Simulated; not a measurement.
Crystal: LaP.

```
La P
1.0
     0.00000    3.01250    3.01250
     3.01250    0.00000    3.01250
     3.01250    3.01250    0.00000
La P
1 1
Cartesian
  0.0000 0.0000 0.0000
  3.0125 3.0125 3.0125
```

Base run:

```yaml
Program: an electronic-structure code
Functional: PBEsol
Potentials_or_basis: all-electron PAW datasets made for the crystal
Cutoff: 260 eV (chosen from the basis error)
k_mesh: 8 × 8 × 8
Occupations: fermi-dirac, width 0.05 eV
Spin: no spin polarisation
```

Its results: pressure -1.7 GPa.

Q: After a change of settings the same cell gave: pressure -0.4 GPa. Which change was it?
A. potentials or basis from all-electron PAW datasets made for the crystal to all-electron LAPW, inner shells corrected to Dirac's equation; cutoff from 260 eV (chosen from the basis error) to 152 eV (chosen from the basis error)
B. potentials or basis from all-electron PAW datasets made for the crystal to all-electron LAPW, scalar-relativistic; cutoff from 260 eV (chosen from the basis error) to 152 eV (chosen from the basis error)
C. potentials or basis from all-electron PAW datasets made for the crystal to all-electron LAPW, non-relativistic; cutoff from 260 eV (chosen from the basis error) to 149 eV (chosen from the basis error)

A: C.

Caveats: relativity is left out, which matters for the heavier elements (some runs).

The runs don't all hold the same shells in valence.

Cost: 4 timed runs behind this (PBEsol band structure; inputs of 2 atoms) took 5.2 to 5.9 s of wall time each, on 2 threads of Arm Neoverse V1. Launch command: `dft run input.yaml --threads 2 --pin off --max-ram 6144MiB --backend cpu --events-out ev --progress --plain --runs-dir out`. The hosts were shared, so the times are rough. The program was a development build.
